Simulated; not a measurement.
**Several inputs for CaB₂H₁₀N₂**

Cell: a computed structure from the Materials Project (it need not be an observed phase), taken as it stands.

Space group C2 (No. 5); a = 9.0599, b = 4.4725, c = 6.3537 Å, β = 93.43°.

```
site  Wyckoff  site symmetry       x       y       z
  Ca       2a              2  0.5000  0.9359  0.0000
   B       4c              1  0.1671  0.9685  0.2101
  H4       4c              1  0.3618  0.9373  0.4177
  H6       4c              1  0.6552  0.2648  0.6880
  H8       4c              1  0.5727  0.6215  0.2952
 H10       4c              1  0.3587  0.2077  0.7442
 H12       4c              1  0.1446  0.9943  0.0152
   N       4c              1  0.3294  0.0429  0.2796
```

One atom of each set is listed; the run and its k-mesh use a cell of 15 atoms with edges of 5.05, 5.05, 6.35 Å.

Reference run. All values are calculated (DFT, PBE, plane waves and PAW, scalar-relativistic, 420 eV cutoff, Γ-centred 8×8×5 k-points, Fermi–Dirac smearing 0.05 eV), not measured.

It gives V_zz (10²¹ V/m²) N -6.94 (η 0.34), Ca -5.45 (η 0.13), H6 3.62 (η 0.09), among others. Each of these runs changes the input as listed (caps on SCF iterations aside):

A. basis.ecutwfc: not typed → 350 eV; basis.ecutrho_ratio: not typed → 8
B. scf.occupations: occupations → occupationss

Task: How does each run end, and how far do the gradients move?

Result: 

```json
{"run": "A", "N V_zz (η)": "-6.86 (0.35)", "Ca V_zz (η)": "-5.45 (0.13)", "H6 V_zz (η)": "3.62 (0.09)", "largest change of a gradient tensor, all atoms": "0.09", "note": "converged; cutoff below the recommended one"}
{"run": "B", "N V_zz (η)": "–", "Ca V_zz (η)": "–", "H6 V_zz (η)": "–", "largest change of a gradient tensor, all atoms": "–", "note": "refused: unknown field `occupationss`"}
```

Run A moves a gradient tensor by up to 0.09, on N (V_zz from -6.94 to -6.86); against its own size the tensor moves most on H8 among sites above 0.3 (by 0.03, V_zz from 1.59 to 1.61). Run B holds a misspelt key.

Run A changes basis.ecutwfc, basis.ecutrho_ratio together, so the table can't tell their shares apart.
